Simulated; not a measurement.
## A series in space group Fm-3m

All 4 crystals share space group Fm-3m (No. 225) and the same kinds of sites, 2 atoms in the primitive cell. They are database entries and needn't be the stable phases. The set is a selection: crystals with gaps under 0.25 eV or edges off the refined points were left out. Cells are relaxed by PAW under the functional.

Quantity: Kohn-Sham band edges (generalised Kohn-Sham for r²SCAN; the gap between refined extrema, the direct gap on the fine mesh). Level: r²SCAN, all-electron LAPW, scalar-relativistic.

```tsv
crystal	cell (conventional)	fine k mesh	smearing (eV)
BaS	a = 6.425 Å	12×12×12	none
BaTe	a = 7.062 Å	10×10×10	none
RbBr	a = 6.923 Å	10×10×10	none
AgBr	a = 5.785 Å	12×12×12	none
```

**Question.** Rank them by gap, lowest first.
A. RbBr
B. BaS
C. AgBr
D. BaTe

**Answer.** C (1.30 eV), D (2.00 eV), B (2.58 eV), A (4.89 eV).

All values:

```json
{"crystal": "BaS", "gap (eV)": "2.58", "least direct gap (eV)": "2.69", "electron conductivity mass (mₑ)": "0.444", "ε∞ without local fields (PAW)": "4.65"}
{"crystal": "BaTe", "gap (eV)": "2.00", "least direct gap (eV)": "2.36", "electron conductivity mass (mₑ)": "0.382", "ε∞ without local fields (PAW)": "5.61"}
{"crystal": "RbBr", "gap (eV)": "4.89", "least direct gap (eV)": "4.89", "electron conductivity mass (mₑ)": "0.384", "ε∞ without local fields (PAW)": "2.60"}
{"crystal": "AgBr", "gap (eV)": "1.30", "least direct gap (eV)": "3.21", "electron conductivity mass (mₑ)": "0.217", "ε∞ without local fields (PAW)": "5.36"}
```

Limits of these numbers: no spin-orbit coupling on heavy atoms; semilocal gaps are low, and light masses and ε∞ follow the gap.

Timing: 12 timed runs behind this (inputs of 2 atoms) took 3.7 s to 2.2 min of wall time each (median 31 s), on one thread of various AMD EPYC and Arm Neoverse processors. Launch command: `dft run input.yaml --threads 1 --pin off --max-ram 3072MiB --backend cpu --events-out ev --progress --plain --runs-dir out`. The hosts were shared, and the program was a development build.
